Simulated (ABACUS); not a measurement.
Crystal: SiC (Moissanite 3C).

```
Si C
1.0
    -2.17900    0.00000    2.17900
     0.00000    2.17900    2.17900
    -2.17900    2.17900    0.00000
Si C
1 1
Direct
  0.00000 0.00000 0.00000
  0.25000 0.25000 0.25000
```

Base run:

```yaml
Program: ABACUS 3.10.1
Functional: RPBE
Potentials_or_basis: PseudoDojo NC SR 0.4.1 PBE standard
Cutoff: 1116 eV
Density_cutoff: 4463 eV
Basis: plane waves
k_mesh: 8 × 8 × 8
Occupations: fermi-dirac, width 0.05 eV
Spin: no spin polarisation
```

Its results: band gap on the k mesh 1.42 eV, indirect (least direct gap 4.60 eV); pressure 4.1 GPa.

Q: The run is repeated on the same cell with these changes: functional from RPBE to HCTH407; potentials or basis from PseudoDojo NC SR 0.4.1 PBE standard to unnamed-code NC PBE. What comes out?

A: Band gap on the k mesh 1.74 eV, indirect (least direct gap 4.89 eV); pressure -1.3 GPa.

Caveats: the potentials were made for another functional, which shifts forces and pressure.

A k mesh can miss the band edges.

Wall-clock times with 2 atoms in the input: RPBE band structure, 5.1 s on 4 MPI ranks of AMD EPYC 7R43 (Zen 3); HCTH407 band structure, 5.7 s on 4 MPI ranks of Intel Xeon Platinum 8259CL (Skylake/Cascade Lake). Each time covers all that its run computed. The hosts were shared, so the times are rough.
